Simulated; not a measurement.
# Si under compression and expansion

```xyz
2
Lattice="0.0000 2.7219 2.7219 2.7219 0.0000 2.7219 2.7219 2.7219 0.0000" Properties=species:S:1:pos:R:3 pbc="T T T"
Si    4.0828    4.0828    4.0828
Si    2.7219    2.7219    2.7219
```

Structure from Materials Project entry mp-149 (possibly hypothetical), not relaxed further.

Methods: DFT, r2SCAN, all-electron LAPW, scalar-relativistic; DFT, r2SCAN, PAW with the program's default frozen-core files, scalar-relativistic.

For LAPW: a Γ-centred 10×10×10 k mesh, Fermi–Dirac smearing of 0.02 eV, basis error target 0.5 meV/atom, no spin polarisation. PAW takes a cutoff of 500 eV at this cell (files made with PBE, cores remade for this functional). The runs share mesh, smearing and spin set-up. Plane-wave (PAW) pressures include the program's estimate of the Pulay term.

The cell above is scaled evenly, with fractional coordinates and shape held.

Task: Estimate the equilibrium volume and bulk modulus that full-potential LAPW gives for this fixed shape.

Result: V0 = 20.17 Å³/atom, B0 = 97 GPa, B0′ = 4.2, from a third-order Birch–Murnaghan fit to these pressures:
```tsv
V/V(cell)	V (Å³/atom)	P, LAPW (GPa)	P, PAW (GPa)	gap on the k mesh, LAPW (eV)	free energy over the lowest listed, PAW (meV/atom)
0.9405	18.965	6.78	6.80	0.67	24.3
0.9800	19.761	2.07	2.08	0.75	2.6
1.0000	20.165	0.03	0.03	0.78	0.0
1.0200	20.568	-1.81	-1.82	0.81	2.3
1.0600	21.375	-4.95	-4.97	0.87	19.6
```

PAW's V0 lies 0.00 % from the all-electron value and its B0 0.3 %. Symmetry fixes shape and coordinates here, so this is the relaxed modulus.

Time and hardware: 10 timed runs behind this (inputs of 2 atoms) took 2.9 to 24 s of wall time each (median 5.8 s), on one thread (processor not recorded). The program was a development build.
